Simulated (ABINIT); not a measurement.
Here is an ABINIT 10.8.3 (patched build) calculation.

run.abi

```
# Datasets
ndtset 3

# Pseudopotentials
pp_dirpath "./"
pseudos "Ta.hgh, Ru.hgh"

# Structure
structure "poscar:POSCAR"
natom 2
chkprim 0
chksymtnons 0
tolsym 1.0e-6

# Plane-wave basis
ecut 22.0

# k points
ngkpt 12 12 12
nshiftk 1
shiftk 0.5 0.5 0.5
istwfk *1

# Exchange and correlation
ixc 7

# Bands and occupations
occopt 7
tsmear 0.00734986

# SCF cycle
nstep 80
diemix 0.5

# Output
iomode 3
prteig 0
prtebands 0

# Dataset 1: ground state
nband1 11
tolvrs1 1.0e-12
prtden1 1
prtwf1 0
kptopt1 1

# Dataset 2: empty bands at fixed density
iscf2 -3
getden2 1
nband2 22
nbdbuf2 4
tolwfr2 1.0e-12
nstep2 120
prtden2 0
kptopt2 1

# Dataset 3: wave functions and velocity matrix elements in the full zone
optdriver3 8
wfk_task3 "wfk_optics_fullbz"
getwfk3 2
nband3 18
kptopt3 1
prtevk3 1
inclvkb3 2
```

POSCAR

```
TaRu
1.0
    3.1439271524      0.0000000000      0.0000000000
    0.0000000000      3.1439271524      0.0000000000
    0.0000000000      0.0000000000      3.1439271524
Ta Ru
1 1
Direct
    0.5000000000      0.5000000000      0.5000000000  Ta
    0.0000000000      0.0000000000      0.0000000000  Ru
```

Contents of optic.abi:

```
&FILES
 ddkfile_1 = 'runo_DS3_1_EVK.nc',
 ddkfile_2 = 'runo_DS3_2_EVK.nc',
 ddkfile_3 = 'runo_DS3_3_EVK.nc',
 wfkfile = 'runo_DS3_WFK.nc'
/
&PARAMETERS
 broadening = 0.005512,
 domega = 0.002,
 maxomega = 0.8,
 scissor = 0.000000,
 tolerance = 0.002
/
&COMPUTATIONS
 num_lin_comp = 1,
 lin_comp = 11,
 num_nonlin_comp = 0
/
```

Potentials or basis: HGH LDA.

Command:

```sh
$ abinit run.abi > log 2>&1
$ optic optic.abi > optic.log 2>&1
```

Q: What does it give for the pressure?

A: -3.8 GPa.

Dielectric function (mean over the directions given):
```
energy (eV)  real part  imaginary part
       0.33      39.96          100.97
       1.31      10.65           20.65
       2.29      15.36           21.76
       3.37       0.40           19.12
       4.35      -2.96           17.40
       5.44      -2.76           10.81
       6.42      -6.25            8.13
       7.51      -4.47            4.20
       8.49      -3.44            2.52
       9.58      -1.74            2.20
      10.56      -0.89            2.04
      11.65      -0.31            1.86
      12.63      -0.76            1.54
      13.71      -0.31            2.46
      14.69      -0.71            1.84
      15.78      -0.65            1.15
      16.76      -0.28            0.95
      17.85       0.38            1.39
      18.83      -0.28            1.17
      19.92       0.21            0.98
```

Caveat: the intraband (Drude) term is left out; spectra need much finer meshes, so this one isn't converged; independent-particle spectra lack excitons; HGH potentials are hard and often keep d shells in the core, so these values are rough. Spin-orbit coupling is left out, which matters for the levels of Ta.

Timing: the ABINIT run behind this (2 atoms in its input) took 79 s on one thread of Arm Neoverse V2. The host was shared, so the time is rough.
